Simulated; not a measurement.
Band structure of LiAg

```xyz
2
Lattice="3.1680 0.0000 0.0000 0.0000 3.1680 0.0000 0.0000 0.0000 3.1680" Properties=species:S:1:pos:R:3 pbc="T T T"
Li    0.0000    0.0000    0.0000
Ag    1.5840    1.5840    1.5840
```

Atom numbers follow the list: Li1, Ag2.

The conventional cell has a = 3.168 Å, b = 3.168 Å, c = 3.168 Å, α = 90.00°, β = 90.00°, γ = 90.00°. Around Li (atom 1) lie 8 Ag at 2.74 Å. Ag (atom 2) has 8 Li at 2.74 Å as nearest neighbours.

The geometry is COD entry 9008815, unchecked; take it as a test cell.

Computed with DFT, r2SCAN, all-electron LAPW, scalar-relativistic.

The runs use a Γ-centred 10×10×10 k mesh, Fermi–Dirac smearing of 0.05 eV, basis error target 1 meV/atom, no spin polarisation.

Points in fractions of the reciprocal vectors of this cell: Γ (0, 0, 0), X (0, 0.5, 0), M (0.5, 0.5, 0), R (0.5, 0.5, 0.5). The path joins them by straight lines in the order Γ–X–M–Γ–R–X–R–M; legs that retrace an earlier one aren't tabulated. Energies are in eV from the Fermi level.

(1) Metal or insulator at this level of theory?

(2) Tabulate bands 8 to 13, counted from the lowest band of the run, along the path.

## Answers

(1) No gap opens: metallic or semimetallic.

(2) 
```tsv
k (1/Å)	point	band 8	band 9	band 10	band 11	band 12	band 13
0.00	Γ	-5.76	-4.32	-4.32	-4.32	7.25	7.25
0.20		-5.68	-4.38	-4.38	-4.32	6.15	7.48
0.40		-5.32	-4.52	-4.52	-4.31	4.14	8.16
0.59		-4.68	-4.68	-4.48	-4.29	2.06	9.23
0.79		-4.81	-4.81	-4.28	-3.25	0.09	10.61
0.99	X	-4.86	-4.86	-4.27	-1.87	-1.52	11.82
1.19		-4.98	-4.85	-4.32	-1.82	-1.35	10.31
1.39		-5.11	-4.82	-4.44	-1.64	-0.94	7.99
1.59		-4.78	-4.58	-4.53	-1.26	-0.46	5.55
1.78		-4.75	-4.69	-4.03	-0.56	-0.09	3.48
1.98	M	-4.74	-4.74	-3.84	0.05	0.05	2.39
2.26		-4.71	-4.70	-4.16	-1.52	0.65	3.89
2.54		-4.77	-4.64	-4.60	-3.49	2.09	5.15
2.82		-5.23	-4.62	-4.52	-4.47	3.96	5.91
3.11		-5.64	-4.43	-4.38	-4.36	6.00	6.76
3.39	Γ	-5.76	-4.32	-4.32	-4.32	7.25	7.25
3.73		-5.63	-4.44	-4.42	-4.42	6.21	6.21
4.07		-5.18	-4.70	-4.70	-4.26	4.80	4.80
4.42		-5.22	-4.60	-4.60	-2.10	4.03	4.03
4.76		-5.60	-4.06	-4.06	1.18	4.03	4.03
5.10	R	-5.76	-3.81	-3.81	4.38	4.38	4.38
5.38		-5.61	-4.05	-3.91	2.26	2.96	4.98
5.66		-5.24	-4.58	-4.22	0.04	1.19	6.55
5.94		-5.10	-5.05	-4.57	-1.25	-0.22	8.26
6.23		-4.99	-4.95	-4.37	-1.76	-1.17	9.80
6.51	X	-4.86	-4.86	-4.27	-1.87	-1.52	11.82
7.91	R	-5.76	-3.81	-3.81	4.38	4.38	4.38
8.11		-5.68	-3.98	-3.81	3.51	3.51	3.89
8.30		-5.46	-4.39	-3.82	2.23	2.23	3.20
8.50		-5.16	-4.88	-3.83	1.12	1.12	2.72
8.70		-4.86	-4.86	-3.84	0.34	0.34	2.47
8.90	M	-4.74	-4.74	-3.84	0.05	0.05	2.39
```

Cost: the run behind this (2 atoms in its input) took 10 s of wall time on one thread (processor not recorded). The program was a development build.
